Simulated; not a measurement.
A plane-wave DFT run (scalar-relativistic PAW potentials unless the input names others): input and command.

```yaml
crystal:
  lattice:
    - [0.0, 2.51275, 2.73125]
    - [2.51275, 0.0, 2.73125]
    - [2.51275, 2.51275, 0.0]
  atoms:
    - { symbol: Ca, position: [0.0, 0.0, 0.0] }
    - { symbol: F, position: [0.25, 0.25, 0.25] }
    - { symbol: F, position: [0.75, 0.75, 0.75] }
basis:
  ecutwfc: 420
kpoints:
  mp_grid: { grid: [8, 8, 8] }
hamiltonian:
  xc: lda
scf:
  occupations: { method: methfessel_paxton, width: 2.0 }
  max_iter: 50
output:
  forces: true
  eigenvalues: true
  stress: true
```

```bash
dft run input.yaml --threads 1 --pin off --max-ram 1228MiB --backend cpu --events-out ev --progress --plain --runs-dir out
```

Abridged log:
```
band count auto-derived: 19 (N_el = 24.0; filled up to band 12; 16 by the electrons, moments and atoms)
Pseudopotentials: kind: paw
Pseudopotential: Ca, paw, valence charge 10, recommended cutoff 420 eV (normal)
Pseudopotential: F, paw, valence charge 7, recommended cutoff 420 eV (normal)
Functional definition: SPW92
Crystal: 3 atoms, lattice volume = 34.490 Å³
Basis set: ecut = 420 eV, 665 PW (Γ)
Bands: 19, of which v1, the nominal top of the filled ones, is band 12 counted from 1 (11 counted from 0)
Symmetry: 16 space group operations
Space group: I4/mmm (ITA 139), of the structure as read, at distance tolerance 3.3e-5 Å
k-points: 59 of 512
Initial density: superposition of atomic densities (neutral atoms: chi_scale 0, normalization atom), corrected by the library's trained network
Initial wavefunctions: pseudopotential atomic-orbital guess
Functional: x = slater, c = lda
SCF iter   1: F=—  HF=-3366.499376 eV  |F-HF|=—  |Δ(HF+E_count)|=         —  Δρ=1.93e-2  dr2=8.60e-2  ethr=1.77e-3  ⟨swp⟩=6.1  Hψ=6408  notcnv=0
SCF iter   2: F=—  HF=-3366.475034 eV  |F-HF|=—  |Δ(HF+E_count)|=   2.43e-2  S|Δr|=    0.00e0  Δρ=8.62e-3  dr2=1.16e-2  ethr=3.58e-4  ⟨swp⟩=2.0  Hψ=2121  notcnv=0
SCF iter   3: F=—  HF=-3366.471115 eV  |F-HF|=—  |Δ(HF+E_count)|=   3.92e-3  S|Δr|=    0.00e0  Δρ=2.06e-3  dr2=7.26e-4  ethr=4.82e-5  ⟨swp⟩=2.0  Hψ=1519  notcnv=0
SCF iter   4: F=—  HF=-3366.470909 eV  |F-HF|=—  |Δ(HF+E_count)|=   2.05e-4  S|Δr|=    0.00e0  Δρ=5.40e-4  dr2=2.76e-5  ethr=3.03e-6  ⟨swp⟩=2.1  Hψ=1681  notcnv=0
SCF iter   5: F=—  HF=-3366.470901 eV  |F-HF|=—  |Δ(HF+E_count)|=   8.49e-6  S|Δr|=    0.00e0  Δρ=3.42e-5  dr2=1.83e-7  ethr=1.15e-7  ⟨swp⟩=2.0  Hψ=1866  notcnv=0
SCF iter   6: F=-3366.470901 eV  HF=-3366.470901 eV  |F-HF|=3.83e-9  |Δ(HF+E_count)|=   9.13e-9  S|Δr|=    0.00e0  Δρ=4.46e-6  dr2=4.50e-9  ethr=4.17e-10  ⟨swp⟩=5.2  Hψ=4568  notcnv=0
SCF 1 converged in 6 iterations: F = -3366.470901 eV  dr2 = 4.50e-9
SCF converged after 6 iterations
Stability not checked: this state was not tested for a lower state beside it, because cold or Methfessel-Paxton smearing, or corrected tetrahedra, fill the levels in a way that the test cannot read (fill_not_monotonic; see scf.lower_state_search)
Free energy (F): -3366.470901 eV
Harris-Foulkes:  -3366.470901 eV  (|F-HF|=3.83e-9)
Internal energy: -3366.564221 eV  (E = F + TS)
E sigma→0 (E₀):  -3366.494231 eV
Entropy (-TS):   0.093320 eV (31.107 meV/atom)
Fermi energy:    9.092639 eV
Step filling:    the computed levels leave a gap of 7.4656 eV = 3.7 smearing widths at the electron count; against every level under it full and every level over it empty, smearing changes F+E_penalty+E_count by +8.642 meV and its σ→0 estimate by -14.688 meV
--- Forces (eV/Å), atoms counted from 1 ---
  atom   1  Ca     0.00000000     0.00000000     0.00000000
  atom   2  F      0.00000000     0.00000000     0.00000000
  atom   3  F      0.00000000     0.00000000     0.00000000
--- Stress (GPa, compression-positive) ---
       15.173266       0.000000       0.000000
        0.000000      15.173266       0.000000
        0.000000       0.000000       3.029135
  P = ⅓ Tr σ = 11.1252 GPa (111.252 kbar)
```

**Question.** What should be changed?

**Answer.** The fault is a smearing of electronvolts (scf.occupations: {"method": "gaussian", "width": 0.05} → {"method": "methfessel_paxton", "width": 2.0}, the first being the value of the sound run). Setting it back cures it. The log, from which this was withheld above, says: «WARN: on these k-points the computed levels leave a gap of 7.4656 eV at the electron count, 3.7 widths of the methfessel_paxton smearing (2.0000 eV); against the step filling of these same bands (every level under the gap full, every level over it empty) smearing changes F+E_penalty+E_count by +8.642 meV and its σ→0 estimate by -14.688 meV …» The run converged all the same, with an energy at zero smearing 4.92 meV/atom below the reference's, pressure 11.13 GPa, largest force 0.000 eV/Å, gap on the mesh 7.47 eV, so convergence alone doesn't show that an input is right. A reference run from the same start on usual settings converged with pressure 11.28 GPa, largest force 0.000 eV/Å, gap on the mesh 7.48 eV.

Time and hardware: 3 timed runs behind this (inputs of 3 atoms) needed 0.79 to 0.9 s of wall time each, on one thread (processor not recorded). The program was a development build.
